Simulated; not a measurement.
The system is NaFeO2.

```xyz
4
Lattice="1.5090 0.8712 5.3371 -1.5090 0.8712 5.3371 0.0000 -1.7424 5.3371" Properties=species:S:1:pos:R:3 pbc="T T T"
Fe    0.0000    0.0000    8.0056
Na    0.0000    0.0000    0.0000
O     0.0000    0.0000    3.7604
O     0.0000    0.0000   12.2508
```

The cell is a database's computed one.

Base run:

* Program: an electronic-structure code
* Functional: r2SCAN
* Potentials or basis: built-in PAW
* Cutoff: 500 eV (not typed: the program's choice for these potentials)
* k mesh: 7 × 7 × 7
* Occupations: fermi-dirac, width 0.05 eV
* Spin: collinear spin, ferromagnetic start
* Starting moments: [3.0, 0.0, 0.0, 0.0] μB

Its results: pressure 0.3 GPa; net moment 5.00 μB per cell; site moments Fe +3.96; Na +0.01; O +0.36 μB.

**Question.** The run is repeated on the same cell with these changes: functional from r2SCAN to BLYP; cutoff from 500 eV (not typed: the program's choice for these potentials) to 420 eV (not typed: the program's choice for these potentials). What comes out?

**Answer.** Pressure -9.4 GPa; net moment 1.00 μB per cell; site moments Fe +0.93; Na +0.00; O -0.00 μB.

Caveats: a cell with one magnetic atom can't hold antiferromagnetic order, which such compounds often take; the PAW data sets come from PBE, with cores solved anew for the run's functional, which leaves a small shift of forces and pressure; the magnetic or orbital state may not be the lowest (some runs).

Wall time of the runs with 4 atoms in the input: r2SCAN band structure, 17 s; BLYP band structure, 26 s. They ran on 2 threads of Arm Neoverse V2. Launch command: `dft run input.yaml --threads 2 --pin off --max-ram 5632MiB --backend cpu --events-out ev --progress --plain --runs-dir out`. The times give a sense of scale, and aren't a controlled comparison. The hosts were shared, so the times are rough. The program was a development build.
